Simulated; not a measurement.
**YGe: a trial structure relaxed**

Where does YGe go from the start given, structure listed in a database for this formula (Cmcm, No. 63)?

Computed with an electronic-structure code (DFT PBE, scalar-relativistic, plane waves, PAW, unless a step's input says otherwise).

### Step 1. The starting structure

The structure is orthorhombic, space group Cmcm (No. 63). Conventional cell: a = 4.283 Å, b = 10.724 Å, c = 3.955 Å, α = 90.00°, β = 90.00°, γ = 90.00°. Y (site symmetry m2m) has 7 Ge at 2.97 to 3.21 Å as nearest neighbours. Around Ge (site symmetry m2m) lie 2 Ge at 2.68 Å and 5 Y at 2.97 Å.

As a file:

```xyz
4
Lattice="2.1413 -5.3622 0.0000 2.1413 5.3622 0.0000 0.0000 0.0000 3.9546" Properties=species:S:1:pos:R:3 pbc="T T T"
Y     2.1413    3.8757    0.9886
Y     2.1413   -3.8757    2.9659
Ge    2.1413    0.9049    0.9886
Ge    2.1413   -0.9049    2.9659
```

### Step 2. Quick check of gap, pressure and forces

input.yaml

```yaml
crystal:
  lattice:
    - [2.1412800099, -5.3621999791, 0.0]
    - [2.1412800099, 5.3621999791, 0.0]
    - [0.0, 0.0, 3.95459903]
  atoms:
    - { symbol: "Y", position: [0.13860585, 0.86139415, 0.25] }
    - { symbol: "Y", position: [0.86139415, 0.13860585, 0.75] }
    - { symbol: Ge, position: [0.41561769, 0.58438231, 0.25] }
    - { symbol: Ge, position: [0.58438231, 0.41561769, 0.75] }
basis:
  ecutwfc: 420
kpoints:
  mp_grid: { grid: [4, 4, 4] }
hamiltonian:
  xc: pbe
scf:
  occupations: { method: gaussian, width: 0.1 }
  lower_state_search: "off"
output:
  forces: true
  stress: true
  eigenvalues: true
```

Started as:

```console
dft run input.yaml --threads 1 --pin off --max-ram 2560MiB --backend cpu --events-out ev --progress --plain --runs-dir out
```

The program printed (excerpt; [...] marks lines left out):

```text
Warning: RAYON_NUM_THREADS=1 ignored (pool sized by the plan → 1); use --threads N
[...]
Pseudopotentials: kind: paw
Pseudopotential: Y, paw, valence charge 11, recommended cutoff 420 eV (normal), Y.paw
Pseudopotential: Ge, paw, valence charge 14, recommended cutoff 420 eV (normal), Ge.paw
Functional definition: PBE
[...]
Crystal: 4 atoms, lattice volume = 90.813 Å³
Basis set: ecut = 420 eV, 1771 PW (Γ), exchange–correlation on 80×80×54 points (8 copies of the dense FFT grid, shifted against one another)
Bands: 30, of which v1, the nominal top of the filled ones, is band 25 counted from 1 (24 counted from 0)
Symmetry: 8 space group operations
Space group: Cmcm (ITA 63), of the structure as read, at distance tolerance 4.5e-5 Å
k-points: 21 of 64
[...]
SCF iter   1: F=—  HF=-16290.947373 eV  |F-HF|=—  |Δ(HF+E_count)|=         —  Δρ=1.88e-3  dr2=2.55e-3  ethr=1.77e-3  ⟨swp⟩=5.8  Hψ=2467  notcnv=0
[...]
SCF iter   6: F=-16290.945977 eV  HF=-16290.945977 eV  |F-HF|=7.74e-9  |Δ(HF+E_count)|=   1.48e-7  Δρ=6.20e-6  dr2=2.76e-8  ethr=2.00e-10  ⟨swp⟩=5.7  Hψ=2317  notcnv=0
[...]
SCF converged after 6 iterations
Free energy (F): -16290.945977 eV
[...]
E sigma→0 (E₀):  -16290.943237 eV
Entropy (-TS):   -0.005479 eV (-1.370 meV/atom)
Fermi energy:    11.474744 eV
[...]
--- Forces (eV/Å), atoms counted from 1 ---
  atom   1  Y     -0.00000000     0.02409630    -0.00000000
  atom   2  Y      0.00000000    -0.02409630     0.00000000
  atom   3  Ge    -0.00000000     0.07736753    -0.00000000
  atom   4  Ge     0.00000000    -0.07736753     0.00000000
[...]
--- Stress (GPa, compression-positive) ---
        0.963521      -0.000000      -0.000000
       -0.000000       0.630104       0.000000
       -0.000000       0.000000       0.633369
  P = ⅓ Tr σ = 0.7423 GPa (7.423 kbar)
--- Band table (eV; the first three rows and the last of 21) ---
[...]
```

Wall time 6.2 s (1 thread of Arm Neoverse V1, shared host); peak memory 0.36 GiB.

Read-out: pressure 0.7 GPa, largest force 0.08 eV/Å, gap on this mesh none (metal). The gap decides the next run's mesh: 12×12×12 points.

### Step 3. Full relaxation

input.yaml, as its differences from that of step 2:

```diff
@@ -13,3 +13,3 @@
 kpoints:
-  mp_grid: { grid: [4, 4, 4] }
+  mp_grid: { grid: [12, 12, 12] }
 hamiltonian:
@@ -18,3 +18,2 @@
   occupations: { method: gaussian, width: 0.1 }
-  lower_state_search: "off"
 output:
@@ -23 +22,10 @@
   eigenvalues: true
+  write_density: true
+  write_potential: true
+  elf: true
+  volumetric_format: npy
+relax:
+  adjacent_minimum: "off"
+  f_tol: 0.01
+  max_steps: 80
+  cell: { stress_tol: 0.05 }
```

Started as:

```console
dft run input.yaml --threads 1 --pin off --max-ram 2560MiB --backend cpu --events-out ev --progress --plain --runs-dir out
```

The program printed (excerpt; [...] marks lines left out):

```text
Warning: RAYON_NUM_THREADS=1 ignored (pool sized by the plan → 1); use --threads N
[...]
[... 4 set-up lines as earlier in the session ...]
[...]
Crystal: 4 atoms, lattice volume = 90.813 Å³
Basis set: ecut = 420 eV, 1771 PW (Γ), exchange–correlation on 80×80×54 points (8 copies of the dense FFT grid, shifted against one another)
Bands: 30, of which v1, the nominal top of the filled ones, is band 25 counted from 1 (24 counted from 0)
[... 2 set-up lines as earlier in the session ...]
k-points: 301 of 1728
[...]
SCF iter   1: F=—  HF=-16290.928829 eV  |F-HF|=—  |Δ(HF+E_count)|=         —  Δρ=2.02e-3  dr2=3.19e-3  ethr=1.77e-3  ⟨swp⟩=5.9  Hψ=34860  notcnv=0
[...]
--- Stress (GPa, compression-positive) ---
       -0.033852      -0.000000      -0.000000
       -0.000000      -0.046397       0.000000
       -0.000000       0.000000      -0.004678
  P = ⅓ Tr σ = -0.0283 GPa (-0.283 kbar)
--- Band table (eV; the first three rows and the last of 301) ---
[...]
--- Relaxed structure (3 steps of the walk, 3 accepted, 1 SCFs on fresh bases) ---
  F+E_penalty+E_count = -16290.92969239 eV   max|allowed force component| = 8.482e-3 eV/Å   (the final SCF, on the basis selected at the relaxed cell)
  cell:  # Å, volume = 91.6709 Å³
    - [2.1494064514597007, -5.379121028985886, -7.441466787707656e-19]
    - [2.1494064514597007, 5.379121028985886, -7.441466787707877e-19]
    - [-1.3743189682988103e-18, -8.133320225543859e-33, 3.9643483318968156]
  atoms:
    - { symbol: Y, position: [0.13827532402177473, 0.8617246759782253, 0.25] }
    - { symbol: Y, position: [0.8617246759782253, 0.13827532402177473, 0.75] }
    - { symbol: Ge, position: [0.4149012667649953, 0.5850987332350047, 0.25] }
    - { symbol: Ge, position: [0.5850987332350047, 0.4149012667649953, 0.75] }
```

Run time: 3.9 min. Hardware: 1 thread of Arm Neoverse V1, shared host; peak memory 0.82 GiB.

Step by step:

```csv
step,energy from step 1 (eV/cell),largest force component (eV/Å),pressure (GPa),volume (Å³)
1,0.0000,0.0668,0.71,90.81
2,-0.0009,0.0367,-0.51,92.25
3,-0.0024,0.0085,-0.03,91.67
4,-0.0024,0.0085,-0.03,91.67
```

Step 1 is the start. Step 4 repeats the geometry before it on a plane-wave basis chosen anew for that cell, so its energy need not be comparable with the rows above.

Lengths and angles in the start's conventional setting:

|  | before | after | change |
| --- | --- | --- | --- |
| a (Å) | 4.283 | 4.299 | +0.4 % |
| b (Å) | 10.724 | 10.758 | +0.3 % |
| c (Å) | 3.955 | 3.964 | +0.2 % |
| volume (Å³/atom) | 22.70 | 22.92 | +0.9 % |
| shortest distance (Å) | 2.681 | 2.698 | +0.7 % |
| space group (0.01 Å) | Cmcm | Cmcm | same |

Forces and stress were held to the start's 8 operations: a distortion of lower symmetry was not tested.

The maps below are laid out on this run's own conventional cell (a, b, c = 4.299, 10.758, 3.964 Å).

Density in a lattice plane of the grid's cell (edges 10.76 and 3.96 Å, at 0.000 of the third edge), which holds Y and Ge.

Ten even steps from '0' (0.07 e/Å³) to '9' (50.34 e/Å³):
```
000000000010000000000000
000000000191000000000000
000000000010000000000000
000000000000000000000000
000000000000001000000000
000000000000019100000000
000000000000001000000000
000000000000000000000000
```
Columns run along the first of these edges and rows up along the second, over one cell in 24 and 8 even steps from the bottom left corner. Atoms in the plane (fractional): Y at (0.86, 0.25), Y at (0.14, 0.75), Ge at (0.59, 0.25), Ge at (0.41, 0.75).

ELF in the same plane.

Ten even steps from ' ' (0.03) to '@' (0.85):
```
..::@@@@@@##..++++--..::========++++--..    ..::
..==@@++##@@..++++      ----::::==++++--::::----
..::@@@@@@##..++++--..::========++++--..    ..::
..  ::++==....++##++==++**++==++##++....==++::  
..::..    ..--++++========::..--++++..##@@@@@@::
..----::::--++++==::::----      ++++..@@##++@@==
..::..    ..--++++========::..--++++..##@@@@@@::
..  ::++==....++##++==++**++==++##++....==++::  
```
Columns run along the first of these edges and rows up along the second, over one cell in 24 and 8 even steps from the bottom left corner. Atoms in the plane (fractional): Y at (0.86, 0.25), Y at (0.14, 0.75), Ge at (0.59, 0.25), Ge at (0.41, 0.75).

Both are smooth fields of the valence electrons: close to the nuclei they are not physical.

The highest ELF values outside the cores: 0.70 beside Ge, off the lines to its neighbours, 1.4 Å from Ge; 0.56 on the Ge–Ge line, 1.3 Å from Ge; 0.49 between the atoms, 2.3 Å from Y.

### Step 4. Changing settings: xc revpbe

input.yaml

```yaml
crystal:
  lattice:
    - [2.1494064515, -5.379121029, 0.0]
    - [2.1494064515, 5.379121029, 0.0]
    - [0.0, 0.0, 3.9643483319]
  atoms:
    - { symbol: "Y", position: [0.138275324, 0.861724676, 0.25] }
    - { symbol: "Y", position: [0.861724676, 0.138275324, 0.75] }
    - { symbol: Ge, position: [0.4149012668, 0.5850987332, 0.25] }
    - { symbol: Ge, position: [0.5850987332, 0.4149012668, 0.75] }
basis:
  ecutwfc: 420
kpoints:
  mp_grid: { grid: [12, 12, 12] }
hamiltonian:
  xc: revpbe
scf:
  occupations: { method: gaussian, width: 0.1 }
output:
  forces: true
  eigenvalues: true
  stress: true
```

Started as:

```console
dft run input.yaml --threads 1 --pin off --max-ram 2560MiB --backend cpu --events-out ev --progress --plain --runs-dir out
```

The program printed (excerpt; [...] marks lines left out):

```text
Warning: RAYON_NUM_THREADS=1 ignored (pool sized by the plan → 1); use --threads N
[...]
[... 3 set-up lines as earlier in the session ...]
Functional definition: revPBE
[...]
Crystal: 4 atoms, lattice volume = 91.671 Å³
Basis set: ecut = 420 eV, 1791 PW (Γ), exchange–correlation on 80×80×54 points (8 copies of the dense FFT grid, shifted against one another)
Bands: 30, of which v1, the nominal top of the filled ones, is band 25 counted from 1 (24 counted from 0)
[... 2 set-up lines as earlier in the session ...]
k-points: 301 of 1728
[...]
SCF iter   1: F=—  HF=-16308.657401 eV  |F-HF|=—  |Δ(HF+E_count)|=         —  Δρ=2.71e-3  dr2=4.91e-3  ethr=1.77e-3  ⟨swp⟩=5.9  Hψ=34829  notcnv=0
[...]
SCF iter   7: F=-16308.655832 eV  HF=-16308.655832 eV  |F-HF|=6.73e-10  |Δ(HF+E_count)|=   2.47e-8  Δρ=3.50e-6  dr2=9.51e-9  ethr=2.00e-10  ⟨swp⟩=5.8  Hψ=32479  notcnv=0
[...]
SCF converged after 7 iterations
Free energy (F): -16308.655832 eV
[...]
E sigma→0 (E₀):  -16308.651152 eV
Entropy (-TS):   -0.009361 eV (-2.340 meV/atom)
Fermi energy:    11.438154 eV
[...]
--- Forces (eV/Å), atoms counted from 1 ---
  atom   1  Y     -0.00000000    -0.01089593     0.00000000
  atom   2  Y      0.00000000     0.01089593    -0.00000000
  atom   3  Ge    -0.00000000     0.00659090    -0.00000000
  atom   4  Ge     0.00000000    -0.00659090     0.00000000
[...]
--- Stress (GPa, compression-positive) ---
        1.449564      -0.000000      -0.000000
       -0.000000       1.413225       0.000000
       -0.000000       0.000000       1.428586
  P = ⅓ Tr σ = 1.4305 GPa (14.305 kbar)
--- Band table (eV; the first three rows and the last of 301) ---
[...]
```

Wall time 48 s (1 thread of Arm Neoverse V1, shared host); peak memory 0.78 GiB.

```csv
run,ending,energy change,pressure (GPa),gap (eV),force (eV/Å),cycles,time
step 3,converged,-,0.0,0.00,0.01,-,3.9 min
variant,converged,not comparable,1.4,0.00,0.01,7,48 s
```

After a change of functional the difference of the totals has no physical meaning; the pressure goes from 0.0 to 1.4 GPa. At this fixed cell a higher pressure means that this functional prefers a larger volume than the reference.

### Step 5. Results

Formation energies count from the elements, computed with the same settings in runs not shown here.

| quantity | value |
| --- | --- |
| cell (conventional) | a = 4.299 Å, b = 10.758 Å, c = 3.964 Å, α = 90.00°, β = 90.00°, γ = 90.00° |
| space group | Cmcm (No. 63) |
| volume | 22.92 Å³/atom |
| gap on the mesh | none (metal) |
| formation energy from the elements | -0.906 eV/atom |

**Reading.** The space group stayed Cmcm, and from the first guess the volume went from 22.70 to 22.92 Å³/atom. With -0.91 eV/atom it lies under the elements, which doesn't yet make it stable against other compounds of them.
